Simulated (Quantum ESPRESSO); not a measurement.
An input for Quantum ESPRESSO 7.5 (TiPd):

run.py

```python
import numpy as np
from ase.calculators.espresso import Espresso, EspressoProfile
from ase import Atoms

atoms = Atoms(['Ti', 'Pd'],
              cell=[[3.18, 0.0, 0.0], [0.0, 3.18, 0.0], [0.0, 0.0, 3.18]],
              scaled_positions=[[0.45837154, 0.50439773, 0.51208857], [0.04162846, 0.99560227, 0.98791143]],
              pbc=True)

input_data = {
    'control': {'calculation': 'scf', 'prefix': 'pwscf', 'outdir': './tmp', 'tprnfor': True, 'tstress': True, 'disk_io': 'low', 'nstep': 30},
    'system': {'ecutwfc': 84.0, 'nbnd': 22, 'input_dft': 'pbe', 'occupations': 'smearing', 'smearing': 'marzari', 'degauss': 0.01, 'vdw_corr': 'grimme-d3', 'dftd3_version': 4},
    'electrons': {'conv_thr': 4e-10, 'electron_maxstep': 80, 'mixing_beta': 0.5},
}
pseudopotentials = {'Ti': 'Ti.upf', 'Pd': 'Pd.upf'}
profile = EspressoProfile(command='pw.x', pseudo_dir='pseudo')
dft = Espresso(profile=profile, input_data=input_data, pseudopotentials=pseudopotentials, kpts=(4, 4, 4), koffset=(0, 0, 0))
atoms.calc = dft

from ase.optimize import LBFGS
done = LBFGS(atoms, trajectory='opt.traj').run(fmax=0.02, steps=30)
print('converged', done)
print(f'energy {atoms.get_potential_energy():.8f} eV')
print('forces (eV/A)')
print(np.round(atoms.get_forces(), 6))
print('stress (eV/A^3, Voigt)')
print(np.round(atoms.get_stress(), 8))
print(f'Fermi level {dft.get_fermi_level():.4f} eV')
```

Potentials or basis: PseudoDojo 0.4.1 SR LDA standard.

The run is started by

```console
$ OMP_NUM_THREADS=1 python run.py
```

Q: Does this run start?

A: The run stopped without a result. It printed:

Output:

```text
Traceback (most recent call last):
  File "<dir>", line 21, in <module>
  File "ase/optimize/optimize.py", line 506, in run
  File "ase/optimize/optimize.py", line 375, in run
  File "ase/optimize/optimize.py", line 322, in irun
  File "ase/optimize/optimize.py", line 38, in get_gradient
  File "ase/atoms.py", line 2015, in get_forces
  File "ase/abc.py", line 31, in get_forces
  File "ase/calculator.py", line 517, in get_property
  File "ase/genericfileio.py", line 336, in calculate
  File "ase/espresso.py", line 86, in execute
  File "ase/genericfileio.py", line 104, in run
  File "python3.12/subprocess.py", line 413, in check_call
subprocess.CalledProcessError: Command '['pw.x', '-in', 'espresso.pwi']' returned non-zero exit status 1.
```

espresso.pwo:

```text
This program is part of the open-source Quantum ESPRESSO suite
     for quantum simulation of materials; please cite
         "P. Giannozzi et al., J. Phys.:Condens. Matter 21 395502 (2009);
         "P. Giannozzi et al., J. Phys.:Condens. Matter 29 465901 (2017);
         "P. Giannozzi et al., J. Chem. Phys. 152 154105 (2020);
     in publications or presentations arising from this work. More details at

Warning: card &CELL ignored
Warning: card &FCP ignored
Warning: card &RISM ignored

 %%%%%%%%%%%%%%%%%%%%%%%%%%%%%%%%%%%%%%%%%%%%%%%%%%%%%%%%%%%%%%%%%%%%%%%%%%%%%%
     Error in routine  set_occupations (1):
      smearing marzari unknown
 %%%%%%%%%%%%%%%%%%%%%%%%%%%%%%%%%%%%%%%%%%%%%%%%%%%%%%%%%%%%%%%%%%%%%%%%%%%%%%

     stopping ...
```

Cost: the PBE+D3(BJ) relaxation behind this (2 atoms in its input) lasted 0.7 s of wall time on one thread of Intel Xeon Platinum 8488C (Sapphire Rapids). The host was shared with other jobs, which can slow a run.
